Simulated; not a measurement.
The system is CaMn2P2.

```
Mn Ca P
1.0
     3.79455    0.00000    0.00000
    -1.89728    3.28618    0.00000
     0.00000    0.00000    6.78174
Mn Ca P
2 1 2
Direct
  0.66667 0.33333 0.38335
  0.33333 0.66667 0.61665
  0.00000 0.00000 0.00000
  0.33333 0.66667 0.28199
  0.66667 0.33333 0.71801
```

The cell is a database's computed one.

| Quantity | Value |
| --- | --- |
| Program | unnamed code |
| Task | relaxation of cell and atoms |
| Functional | BLYP |
| Dispersion | D3(BJ) |
| Potentials or basis | built-in PAW |
| Cutoff | 420 eV (not typed: the program's choice for these potentials) |
| k mesh | 8 × 8 × 4 |
| Occupations | fermi-dirac, width 0.05 eV |
| Spin | collinear spin, ferromagnetic start |
| Starting moments | [4.0, 4.0, 0.0, 0.0, 0.0] μB |

At the start: volume 16.91 Å³/atom.

Where does the relaxation end?

It ends after 6 steps and the volume is 16.11 Å³/atom (-4.8 %); space group P-3m1 (No. 164, to 0.05 Å); moment 3.57 μB per cell.

The path:
| step | energy change (eV) | largest force (eV/Å) | volume (Å³) |
| --- | --- | --- | --- |
| 1 | 0.0000 | 0.1200 | 84.57 |
| 2 | -0.0393 | 0.3109 | 79.92 |
| 3 | -0.0591 | 0.0522 | 80.66 |
| 4 | -0.0595 | 0.0118 | 80.55 |
| 5 | -0.0596 | 0.0005 | 80.53 |
| 6 | -0.0590 | 0.0006 | 80.53 |

Final structure:
```
Mn Ca P
1.0
     3.74117    0.00000    0.00000
    -1.87058    3.23995    0.00000
     0.00000    0.00000    6.64402
Mn Ca P
2 1 2
Direct
  0.66667 0.33333 0.38243
  0.33333 0.66667 0.61757
  0.00000 0.00000 0.00000
  0.33333 0.66667 0.27772
  0.66667 0.33333 0.72228
```

Caveat: the plane-wave basis is chosen anew once the cell has moved, so the energies of steps on either side of that aren't comparable; only a ferromagnetic start was run, and an antiferromagnetic order may lie lower in energy; the PAW data sets come from PBE, with cores solved anew for the run's functional, which leaves a small shift of forces and pressure.

The BLYP+D3(BJ) cell relaxation behind this (5 atoms in its input) took 1.8 min of wall time on 2 threads of Intel Xeon at 2.5 GHz (Skylake/Cascade Lake), with a peak memory of 0.54 GiB. Launch command: `dft run input.yaml --threads 2 --pin off --max-ram 5632MiB --backend cpu --events-out ev --progress --plain --runs-dir out`. The host was shared with other jobs. The program was a development build.
